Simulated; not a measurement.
# ZrO2 with an O vacancy: gradients before and after relaxing the atoms

Start: a supercell of ZrO2 (fluorite type, Fm-3m) built from an entry of the Crystallography Open Database (COD) (the entry's cell lengths or inner coordinates differ somewhat from later room-temperature determinations), with all atoms left at the host's positions.

```cif
data_structure
_symmetry_space_group_name_H-M 'P 1'
_symmetry_Int_Tables_number 1
_cell_length_a 7.1701
_cell_length_b 7.1701
_cell_length_c 7.1701
_cell_angle_alpha 60.000
_cell_angle_beta 60.000
_cell_angle_gamma 60.000
_cell_volume 260.65
loop_
_atom_site_label
_atom_site_type_symbol
_atom_site_fract_x
_atom_site_fract_y
_atom_site_fract_z
_atom_site_occupancy
Zr1 Zr 0.00000 0.00000 0.00000 1
Zr2 Zr 0.00000 0.00000 0.50000 1
Zr3 Zr 0.00000 0.50000 0.00000 1
Zr4 Zr 0.00000 0.50000 0.50000 1
Zr5 Zr 0.50000 0.00000 0.00000 1
Zr6 Zr 0.50000 0.00000 0.50000 1
Zr7 Zr 0.50000 0.50000 0.00000 1
Zr8 Zr 0.50000 0.50000 0.50000 1
O9 O 0.12500 0.12500 0.62500 1
O10 O 0.12500 0.62500 0.12500 1
O11 O 0.12500 0.62500 0.62500 1
O12 O 0.62500 0.12500 0.12500 1
O13 O 0.62500 0.12500 0.62500 1
O14 O 0.62500 0.62500 0.12500 1
O15 O 0.62500 0.62500 0.62500 1
O16 O 0.37500 0.37500 0.37500 1
O17 O 0.37500 0.37500 0.87500 1
O18 O 0.37500 0.87500 0.37500 1
O19 O 0.37500 0.87500 0.87500 1
O20 O 0.87500 0.37500 0.37500 1
O21 O 0.87500 0.37500 0.87500 1
O22 O 0.87500 0.87500 0.37500 1
O23 O 0.87500 0.87500 0.87500 1
```

Atoms are numbered from 1 in the order listed; like atoms form one site, named after its first atom.

Method: Kohn–Sham DFT, PBE, plane waves and PAW, scalar-relativistic, collinear spin, 420 eV cutoff, Γ-centred 3×3×3 k-points, Fermi–Dirac smearing 0.01 eV. Start moments as typed (μB): 0.5 0.5 0.5 0 0.5 0 0 0 0 0 0 0 0 0 0 0 0 0 0 0 0 0 0 by atom.

The largest force at the start is 0.67 eV/Å. Relaxing the ions at fixed cell moves them by 0.066 Å at most (atom 22, O) and 0.040 Å rms. End positions:

```
CELL_PARAMETERS angstrom
0.00000 5.07000 5.07000
5.07000 0.00000 5.07000
5.07000 5.07000 0.00000
ATOMIC_POSITIONS crystal
Zr 0.00120 0.00120 0.00120
Zr 0.00120 0.00120 0.49640
Zr 0.00120 0.49640 0.00120
Zr 0.00447 0.49851 0.49851
Zr 0.49640 0.00120 0.00120
Zr 0.49851 0.00447 0.49851
Zr 0.49851 0.49851 0.00447
Zr 0.49851 0.49851 0.49851
O 0.12818 0.12818 0.62182
O 0.12818 0.62182 0.12818
O 0.12818 0.62182 0.62182
O 0.62182 0.12818 0.12818
O 0.62182 0.12818 0.62182
O 0.62182 0.62182 0.12818
O 0.62500 0.62500 0.62500
O 0.37500 0.37500 0.37500
O 0.36847 0.36847 0.88153
O 0.36847 0.88153 0.36847
O 0.36847 0.88153 0.88153
O 0.88153 0.36847 0.36847
O 0.88153 0.36847 0.88153
O 0.88153 0.88153 0.36847
O 0.87500 0.87500 0.87500
```

```json
{"site": "Zr1", "atom": "1", "moved (Å)": "0.021", "first shell before": "7 O at 2.20 Å", "first shell after": "7 O at 2.15–2.22 Å", "V_zz before (10²¹ V/m²)": "3.67", "η before": "0.00"}
{"site": "Zr4", "atom": "4", "moved (Å)": "0.026", "first shell before": "8 O at 2.20 Å", "first shell after": "8 O at 2.17–2.24 Å", "V_zz before (10²¹ V/m²)": "0.032", "η before": "0.00"}
{"site": "O9", "atom": "9", "moved (Å)": "0.032", "first shell before": "4 Zr at 2.20 Å", "first shell after": "4 Zr at 2.17–2.22 Å", "V_zz before (10²¹ V/m²)": "0.13", "η before": "0.27"}
{"site": "O17", "atom": "17", "moved (Å)": "0.066", "first shell before": "4 Zr at 2.20 Å", "first shell after": "4 Zr at 2.15–2.24 Å", "V_zz before (10²¹ V/m²)": "1.08", "η before": "0.53"}
```

(1) What are V_zz and η after the relaxation?

Answers

(1) 

```tsv
site	atom	V_zz after	η after	change of V_zz
Zr1	1	4.02	0.00	+0.35
Zr4	4	-0.12	0.00	-0.16
O9	9	0.43	0.83	+0.30
O17	17	1.13	0.69	+0.05
```

The largest change of V_zz is on Zr1, from 3.67 to 4.02. In per cent, |V_zz| changes by +10 on Zr, +5 on O (all sites that start above 0.5). Where |V_zz| stays above 0.1, η moves most on O9, from 0.27 to 0.83. V_zz changes sign on Zr4 (same axis). Sites without a gradient aren't listed.

The defect repeats with the cell of 23 atoms, so it feels its images: sites between two images don't show the values beside a lone defect, and zeros or small values of η there can come from the images' arrangement. This high-symmetry form of ZrO2 is unstable when cold, to shifts of the oxygen columns, towards the tetragonal form. The symmetry of the cell holds that distortion back, wholly or in part, and it would change the field gradients, the more the larger the distortion. Without spin–orbit coupling (the program notes it for Zr) the gradients can shift by some per cent, and by up to a factor of two, as the program warns. The cell keeps the host's lattice, where the PBE pressure is 5 GPa. The start moments die out, and the run ends without spin.
Before: The neighbours have not yet relaxed around the defect (largest force 0.67 eV/Å), so a real crystal will differ.
After: With a gap of 0.8 eV on this mesh, small gradients can still move by 0.1 × 10²¹ V/m² or more as the k-mesh gets denser.

Time and hardware: of two timed runs behind this (inputs of 23 atoms), the shorter took 47 s of wall time and the longer 1.8 min, on one thread of Arm Neoverse V2. Launch command: `dft run input.yaml --threads 1 --pin off --max-ram 3072MiB --backend cpu --events-out ev --progress --plain --runs-dir out`. The machines were shared with other jobs. The program was a development build.
